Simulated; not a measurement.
**Bi-209 NMR of the central transition in Bi₂MoO₆**

Cell: a computed structure from the Materials Project (it need not be an observed phase), taken as it stands.

```cif
data_Bi2MoO6
_symmetry_space_group_name_H-M 'Cmce'
_symmetry_Int_Tables_number 64
_cell_length_a 5.4466
_cell_length_b 16.8993
_cell_length_c 5.4640
_cell_angle_alpha 90.000
_cell_angle_beta 90.000
_cell_angle_gamma 90.000
loop_
_atom_site_label
_atom_site_type_symbol
_atom_site_symmetry_multiplicity
_atom_site_Wyckoff_symbol
_atom_site_fract_x
_atom_site_fract_y
_atom_site_fract_z
Bi Bi 8 f 0.5000 0.3266 0.5247
Mo Mo 4 a 0.0000 0.0000 0.0000
O7 O 8 f 0.5000 0.6097 0.0809
O9 O 8 e 0.7500 0.7511 0.2500
O10 O 8 e 0.7500 0.9798 0.2500
```

One atom of each set is listed; the run and its k-mesh use a cell of 18 atoms with edges of 8.88, 8.88, 5.46 Å.

Computed with an electronic-structure code: DFT, PBE, plane waves and PAW, scalar-relativistic, 420 eV cutoff, Γ-centred 5×5×5 k-points, Fermi–Dirac smearing 0.02 eV.

Bi-209 has I = 9/2 and Q = -516.0 mb (Pyykkö 2018); at 35.2 T its Larmor frequency is ν₀ = 245.1 MHz (from the bare nuclear moment; shielding lowers the observed one by a per cent or two). Only the quadrupole interaction is simulated: positions count from each site's isotropic chemical shift, and shift anisotropy, dipolar and J coupling are left out.

Q: Give C_Q, η, the quadrupolar product P_Q = |C_Q|(1 + η²/3)^½, the second-order isotropic shift and the breadth of the pattern (static powder) for each Bi site.

A: 

```csv
site,first shell,C_Q (MHz),η,P_Q (MHz),δ_QIS (ppm),breadth (kHz)
Bi,5 O at 2.26–2.41 Å,300,0.37,307,-2183,3553
```

δ_QIS = −(ν_Q²/30ν₀²)[I(I+1) − 3/4](1 + η²/3) × 10⁶ ppm with ν_Q = 3|C_Q|/[2I(2I−1)]; it falls as 1/B₀² in ppm, and the breadth as 1/B₀ in kHz.

The largest force is 0.6 eV/Å, so the atoms aren't at the calculated equilibrium and relaxing them would move these values. Spin–orbit coupling is left out, which by the program's warning shifts gradients at and beside heavy atoms such as Bi by some per cent, and by up to a factor of two. Newer work puts Q(²⁰⁹Bi) near −420 mb, which would lower these couplings by about a fifth. With a gap of 0.3 eV on this mesh, the gradients can still move by some per cent as the k-mesh gets denser.

The run took 71 s of wall time (70 s of CPU time) and 0.88 GiB at its peak, on 1 thread of Arm Neoverse V1 (aarch64; 8 cores open to the job, memory cap 2.5 GiB, no GPU), a shared host with a load of 0.3 a core.
